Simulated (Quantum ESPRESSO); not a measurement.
Crystal: NaNiO2.

```
Ni Na O
1.0
     2.66500   -1.43000    0.00000
     2.66500    1.43000    0.00000
    -1.95766    0.00000    5.23600
Ni Na O
1 1 2
Direct
  0.00000 0.00000 0.00000
  0.50000 0.50000 0.50000
  0.72200 0.72200 0.20500
  0.27800 0.27800 0.79500
```

```yaml
Program: Quantum ESPRESSO 7.5
Task: single point
Functional: PBEsol
Potentials_or_basis: GBRV 1.5 PBEsol
Cutoff: 612 eV
Density_cutoff: 4898 eV
k_mesh: 11 × 11 × 5
Occupations: fermi-dirac, width 0.05 eV
Spin: collinear spin, ferromagnetic start
Starting_moments: "[1.0, 0.0, 0.0, 0.0] μB"
```

On this cell: pressure -6.1 GPa; largest force 1.259 eV/Å; net moment 1.00 μB per cell; site moments Ni +0.71; Na +0.00; O +0.12 μB; band gap on the k mesh none (metal or under the smearing width).

The same run follows on a disturbed copy (atoms moved at random, drawn with an rms of 0.05 Å):

```
Ni Na O
1.0
     2.66500   -1.43000    0.00000
     2.66500    1.43000    0.00000
    -1.95766    0.00000    5.23600
Ni Na O
1 1 2
Direct
  0.99686 0.00107 0.00161
  0.50137 0.49662 0.49608
  0.73771 0.69765 0.20227
  0.28033 0.29440 0.79921
```

Problem. What changes?

Solution. The energy (extrapolated to zero smearing) moves by -8.2 meV/atom; pressure -4.5 GPa; largest force 1.019 eV/Å; net moment 1.00 μB per cell; site moments Ni +0.70; Na +0.00; O +0.12 μB; band gap on the k mesh none (metal or under the smearing width).

Forces in eV/Å, atoms in the order of the input:
```
Ni   0.148 -0.404 -0.104
Na   0.034 -0.045  0.168
O   -0.211  0.509 -0.858
O    0.029 -0.060  0.794
```

Stress tensor (GPa, compression positive):
```
-2.09 -0.04 -1.07
-0.04 -5.85  1.16
-1.07  1.16 -5.59
```

Caveats: a cell with one magnetic atom can't hold antiferromagnetic order, which such compounds often take; semilocal functionals often make such compounds metallic where correlation or magnetic order opens a gap, which also shifts bond lengths; forces of over 1 eV/Å show positions far from the minimum, so gaps and moduli don't describe the material at rest (some runs).

Timing: of two timed runs behind this (PBEsol single point; inputs of 4 atoms), the shorter needed 95 s of wall time and the longer 2.7 min, on 2 MPI ranks of Intel Xeon 6975P-C (Granite Rapids). Launch command of the longer: `OMP_NUM_THREADS=1 mpirun -n 2 pw.x -nk 2 -in pw.in > pw.out`. The hosts were shared, so the times are rough.
